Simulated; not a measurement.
# ZrH (I-4m2): a series of runs

One crystal, ZrH, is run at these levels: LDA+U; tasks: band structure.

All numbers are computed with an electronic-structure code; they aren't measurements. Logs are shortened: lines on timing, memory, paths and dates and some standing lists are left out, and cuts for length are marked.

**1. The crystal as given**

It takes space group I-4m2 (No. 119, tetragonal). Conventional cell: a = 3.288 Å, b = 3.288 Å, c = 5.009 Å, α = 90.00°, β = 90.00°, γ = 90.00°. Zr (site symmetry -4m2) is surrounded by 4 H at 2.07 Å. Around H (site symmetry -4m2) lie 4 Zr at 2.07 Å.

The cell comes from a database or a generator and needn't be the stable form of this composition.

**2. Band structure, LDA+U**

Contents of input.yaml:

```yaml
crystal:
  lattice:
    - [-1.643908, 1.643908, 2.504399]
    - [1.643908, -1.643908, 2.504399]
    - [1.643908, 1.643908, -2.504399]
  atoms:
    - { symbol: Zr, position: [0.0, 0.0, 0.0] }
    - { symbol: H, position: [0.75, 0.25, 0.5] }
hamiltonian:
  xc: lda
  pseudopotentials: { kind: paw }
  hubbard: { sites: [{ species: Zr, l: d, u_eff: 2.0 }] }
kpoints:
  mp_grid: { grid: [11, 11, 11] }
  band_path:
    path:
      - [[0.0, 0.0, 0.0], [0.0, 0.0, 0.5], [-0.2154358521, 0.2154358521, 0.5], [-0.3577179261, 0.3577179261, 0.3577179261], [0.0, 0.0, 0.0], [0.5, 0.5, -0.5], [0.3577179261, 0.6422820739, -0.3577179261], [0.0, 0.5, 0.0], [0.25, 0.25, 0.25], [0.5, 0.5, -0.2154358521], [0.5, 0.5, -0.5]]
      - [[0.0, 0.0, 0.5], [0.25, 0.25, 0.25]]
    npoints: 14
scf:
  occupations: { method: fermi_dirac, width: 0.05 }
  n_extra_bands: 6
output:
  forces: true
  stress: true
  eigenvalues: true
  fatbands: false
```

Potentials or basis: built-in PAW.

Started as:

```
$ dft run input.yaml --threads 2 --pin off --max-ram 5632MiB --backend cpu --events-out ev --progress --plain --runs-dir out
```

Standard output:

```text
Warning: RAYON_NUM_THREADS=2 ignored (pool sized by the plan → 2); use --threads N
Zr: projections on atomic orbitals take those of the free atom [Ar 3d10] 4s2 4p6 4d2 5s2, of charge +0.00 (hamiltonian.pseudopotentials.projection_atoms); the dataset's partial waves leave at most 4.4e-6 of an orbital's norm unspanned inside its sphere
H: projections on atomic orbitals take those of the free atom 1s1, of charge +0.00 (hamiltonian.pseudopotentials.projection_atoms); the dataset's partial waves leave at most 1.2e-11 of an orbital's norm unspanned inside its sphere
scf.n_extra_bands = 6 over 7 filled bands (N_el = 13.0): the run solves 13 bands
Engine: dft, x86_64-unknown-linux-gnu
Pseudopotentials: kind: paw
Pseudopotential: Zr, paw, valence charge 12, recommended cutoff 420 eV (normal), Zr.paw
Pseudopotential: H, paw, valence charge 1, recommended cutoff 420 eV (normal), H.paw
Functional definition: SPW92
  exchange = slater_x
  correlation = pw_c
Crystal: 2 atoms, lattice volume = 27.072 Å³
Basis set: ecut = 420 eV, 549 PW (Γ)
Bands: 13, of which v1, the nominal top of the filled ones, is band 7 counted from 1 (6 counted from 0)
Symmetry: 8 space group operations
Space group: I-4m2 (ITA 119), of the structure as read, at distance tolerance 3.0e-5 Å
k-points: 126 of 1331 (time reversal used)
Non-local potential: Zr, projectors of the file, l = 0: 3, l = 1: 2, l = 2: 2, l = 3: 2
Non-local potential: H, projectors of the file, l = 0: 2, l = 1: 1
PAW form: soft (Blöchl's): semilocal exchange-correlation on the pseudo side does not see the compensation charge
PAW frozen core: Zr, regenerated for the run's functional, and the local potential with it (the file was generated under x = pbe(κ = 0.804, μ = 0.2195149727645171), c = pbe(β = 0.06672455060314922))
PAW one-centre angular grid: Zr, 590 points (default); XC on 64 Gauss nodes
PAW one-centre angular grid: H, 110 points (default); XC on 64 Gauss nodes
Initial density: superposition of atomic densities (chi_scale 0.1, normalization cell, long waves kept (reshape's long-wave potential 0.00 eV rms))
Initial wavefunctions: pseudopotential atomic-orbital guess
Functional: x = slater, c = lda
SCF iter   1: F=—  HF=-4092.048529 eV  |F-HF|=—  |Δ(HF+E_count)|=         —  Δρ=6.10e-2  dr2=1.15e0  ethr=3.10e-3  ⟨swp⟩=5.0  Hψ=8224  notcnv=0
preconditioner: auto → none  [metal: Δε(μ)=0.032 eV  Ē_g=9.300 eV  σ=0.050 eV  W_gap=0.16  n_scr=8 (ndim 8)  ℏωp=16.0 eV  f_vac=0.000  D(μ)=1.40/eV (n_scr^D=14)  sad-step TF]
SCF iter   2: F=—  HF=-4091.778450 eV  |F-HF|=—  |Δ(HF+E_count)|=   2.70e-1  Δρ=3.14e-2  dr2=3.20e-1  ethr=3.10e-3  ⟨swp⟩=2.0  Hψ=3266  notcnv=0  defer=167
SCF iter   3: F=—  HF=-4091.689657 eV  |F-HF|=—  |Δ(HF+E_count)|=   8.88e-2  Δρ=2.95e-3  dr2=8.10e-4  ethr=2.46e-3  ⟨swp⟩=2.1  Hψ=2473  notcnv=0  defer=167
SCF iter   4: F=—  HF=-4091.690437 eV  |F-HF|=—  |Δ(HF+E_count)|=   7.80e-4  Δρ=3.91e-4  dr2=4.29e-5  ethr=6.23e-6  ⟨swp⟩=1.8  Hψ=2949  notcnv=0  defer=163
SCF iter   5: F=—  HF=-4091.690429 eV  |F-HF|=—  |Δ(HF+E_count)|=   8.97e-6  Δρ=8.21e-5  dr2=1.82e-6  ethr=3.30e-7  ⟨swp⟩=2.4  Hψ=2196  notcnv=0  defer=163
SCF iter   6: F=-4091.690429 eV  HF=-4091.690429 eV  |F-HF|=5.17e-8  |Δ(HF+E_count)|=   1.91e-8  Δρ=1.67e-5  dr2=4.25e-8  ethr=7.69e-10  ⟨swp⟩=9.5  Hψ=8082  notcnv=0
SCF 1 converged in 6 iterations: F = -4091.690429 eV  dr2 = 4.25e-8
NSCF: frozen V_eff on 156 k-points
SCF converged after 6 iterations
Free energy (F): -4091.690429 eV
Harris-Foulkes:  -4091.690429 eV  (|F-HF|=5.17e-8)
Internal energy: -4091.678021 eV  (E = F + TS)
E sigma→0 (E₀):  -4091.684225 eV
Entropy (-TS):   -0.012408 eV (-6.204 meV/atom)
Fermi energy:    12.106427 eV
--- Per-component energies (eV) ---
  E_band       = -118.434290
  E_kinetic    = 346.099802
  E_local      = -681.338825  (includes V_loc(G=0)·N_el)
  E_nonlocal   = 84.500828
  E_hartree    = 208.520651
  E_xc         = -169.283996
  E_vxc        = -202.096723  (∫ρ·V_xc dr)
  E_hubbard    = 2.120270  (on-site DFT+U / exact-exchange correction)
  E_vhub       = 1.168404  (the Hubbard potential's part of the band-sum identity)
  E_paw        = -2849.329112  (= ΣΔE_a)
  E_vpaw       = -83.806008  (= ΣTr[D̂ρ^β])
  E_aug_tail   = -0.001167  (compensation charges beyond the density's cutoff)
  E_ewald      = -1033.336871
  E_core_change = 0.370401  (= ΣΔE_core)
  E_smearing   = -0.012408  (= −TS)
  E_closure    = 0.000000  (closes the sum)
  Σ components = -4091.690429   (vs F -4091.690429, Δ=0.00e0)
--- Forces (eV/Å), atoms counted from 1 ---
  atom   1  Zr     0.00000000     0.00000000     0.00000000
  atom   2  H      0.00000000     0.00000000     0.00000000
  max |Σ_I F_I| component: 1.12e-16 eV/Å
--- Stress (GPa, compression-positive) ---
       -4.875608       0.000000      -0.000000
        0.000000      -4.875608       0.000000
       -0.000000       0.000000      -5.013382
  P = ⅓ Tr σ = -4.9215 GPa (-49.215 kbar)
--- Band table (eV; the first three rows and the last of 126) ---
  k-point 0: bands = ["-37.0319", "-14.7865", "-14.7551", "-14.7551", "4.0445", "12.2062", "12.9219", "12.9219", "14.4032", "15.4997", "15.9998", "24.2139", "25.7207"]
  k-point 1: bands = ["-37.0227", "-14.8112", "-14.8016", "-14.7796", "4.3002", "12.1453", "12.4134", "13.0500", "14.4856", "15.2049", "16.9923", "24.5117", "24.8222"]
  k-point 2: bands = ["-36.9970", "-14.9565", "-14.8455", "-14.8416", "4.9838", "11.0120", "13.0266", "13.4485", "13.9468", "15.1356", "18.8683", "24.5225", "24.8908"]
  k-point 125: bands = ["-36.9346", "-15.3777", "-14.9611", "-14.9241", "6.7229", "9.5836", "11.9491", "16.2786", "16.6178", "16.9148", "19.3648", "20.9013", "20.9156"]
Occupation matrices written to <dir>
```

It took 3.8 s on 2 threads of Intel Xeon Platinum 8259CL at 2.50GHz (Skylake/Cascade Lake), shared host; peak memory 0.41 GiB.

Results:

```yaml
Free_energy: -4091.6904 eV
Pressure: -4.9 GPa
Band_gap_on_the_k_mesh: none (metal or under the smearing width)
```

Levels at the corners of the path, in eV from the Fermi level:
| point | band 4 | band 5 | band 6 | band 7 | band 8 | band 9 | band 10 | band 11 |
| --- | --- | --- | --- | --- | --- | --- | --- | --- |
| Γ | -26.86 | -8.06 | 0.10 | 0.82 | 0.82 | 2.30 | 3.39 | 3.89 |
| X | -27.08 | -5.48 | -2.52 | 0.64 | 4.20 | 4.28 | 4.89 | 7.24 |
| Y | -27.12 | -5.29 | -1.45 | -0.18 | 2.14 | 4.38 | 6.27 | 6.79 |
| S | -26.98 | -5.37 | -1.53 | -0.41 | 2.74 | 3.86 | 5.39 | 6.44 |
| Γ | -26.86 | -8.06 | 0.10 | 0.82 | 0.82 | 2.30 | 3.39 | 3.89 |
| Z | -27.04 | -5.41 | -2.67 | -0.10 | 4.52 | 4.58 | 4.58 | 8.26 |
| S1 | -26.98 | -5.37 | -1.53 | -0.41 | 2.74 | 3.86 | 5.39 | 6.44 |
| N | -26.91 | -6.07 | -0.59 | 0.22 | 1.00 | 4.14 | 4.42 | 6.47 |
| P | -27.08 | -5.25 | -1.57 | -0.19 | 1.64 | 4.92 | 6.20 | 6.54 |
| Y1 | -27.12 | -5.29 | -1.45 | -0.18 | 2.14 | 4.38 | 6.27 | 6.79 |
| Z | -27.04 | -5.41 | -2.67 | -0.10 | 4.52 | 4.58 | 4.58 | 8.26 |
| X | -27.08 | -5.48 | -2.52 | 0.64 | 4.20 | 4.28 | 4.89 | 7.24 |
| P | -27.08 | -5.25 | -1.57 | -0.19 | 1.64 | 4.92 | 6.20 | 6.54 |

Eigenvalues of the final occupation matrices:
| site | spin | trace | eigenvalues |
| --- | --- | --- | --- |
| site 1 | 1 | 1.54 | 0.27 0.30 0.31 0.31 0.35 |

Caveat: U without spin polarisation on a metal has little footing; the PAW data sets come from PBE, with cores solved anew for the run's functional, which leaves a small shift of forces and pressure; the U is typed as a test and isn't derived for this compound.

**3. Band structure, LDA+U**

input.yaml, as its differences from that of step 2:

```diff
@@ -11,3 +11,3 @@
   pseudopotentials: { kind: paw }
-  hubbard: { sites: [{ species: Zr, l: d, u_eff: 2.0 }] }
+  hubbard: { sites: [{ species: Zr, l: d, u_eff: 3.0 }] }
 kpoints:
@@ -27 +27,5 @@
   fatbands: false
+  write_density: true
+  write_potential: true
+  elf: true
+  volumetric_format: npy
```

Potentials or basis: built-in PAW.

Started as:

```
$ dft run input.yaml --threads 2 --pin off --max-ram 5632MiB --backend cpu --events-out ev --progress --plain --runs-dir out
```

It took 4.2 s on 2 threads of Intel Xeon Platinum 8259CL at 2.50GHz (Skylake/Cascade Lake), shared host; peak memory 0.39 GiB.

The run converged. Its results:

```
Free energy            : -4090.6330 eV
Pressure               : -4.0 GPa
Band gap on the k mesh : none (metal or under the smearing width)
```

Stress tensor (GPa, compression positive):
```
-3.95  0.00  0.00
 0.00 -3.95  0.00
 0.00  0.00 -4.14
```

Levels at the corners of the path, in eV from the Fermi level:
```
point  band 3  band 4  band 5  band 6  band 7  band 8  band 9  band 10  band 11  band 12
    Γ  -27.07  -27.07   -8.22    0.05    0.83    0.83    2.30     3.46     3.75    11.94
    X  -27.37  -27.29   -5.55   -2.47    0.57    4.21    4.30     4.83     7.07     7.66
    Y  -27.44  -27.32   -5.37   -1.41   -0.21    2.14    4.38     6.17     6.62     6.65
    S  -27.46  -27.19   -5.45   -1.52   -0.44    2.80    3.87     5.23     6.34     8.25
    Γ  -27.07  -27.07   -8.22    0.05    0.83    0.83    2.30     3.46     3.75    11.94
    Z  -27.24  -27.24   -5.51   -2.66   -0.20    4.58    4.58     4.58     8.09     8.13
   S1  -27.46  -27.19   -5.45   -1.52   -0.44    2.80    3.87     5.23     6.34     8.25
    N  -27.20  -27.12   -6.15   -0.71    0.21    1.05    4.17     4.40     6.34     7.26
    P  -27.50  -27.29   -5.32   -1.49   -0.18    1.62    4.86     6.11     6.37     7.74
   Y1  -27.44  -27.32   -5.37   -1.41   -0.21    2.14    4.38     6.17     6.62     6.65
    Z  -27.24  -27.24   -5.51   -2.66   -0.20    4.58    4.58     4.58     8.09     8.13
    X  -27.37  -27.29   -5.55   -2.47    0.57    4.21    4.30     4.83     7.07     7.66
    P  -27.50  -27.29   -5.32   -1.49   -0.18    1.62    4.86     6.11     6.37     7.74
```

Eigenvalues of the final occupation matrices:
```csv
site,spin,trace,eigenvalues
site 1,1,1.52,0.26 0.30 0.30 0.30 0.36
```

Caveat: U without spin polarisation on a metal has little footing; the PAW data sets come from PBE, with cores solved anew for the run's functional, which leaves a small shift of forces and pressure; the U is typed as a test and isn't derived for this compound.

[end of part 1 of 2]
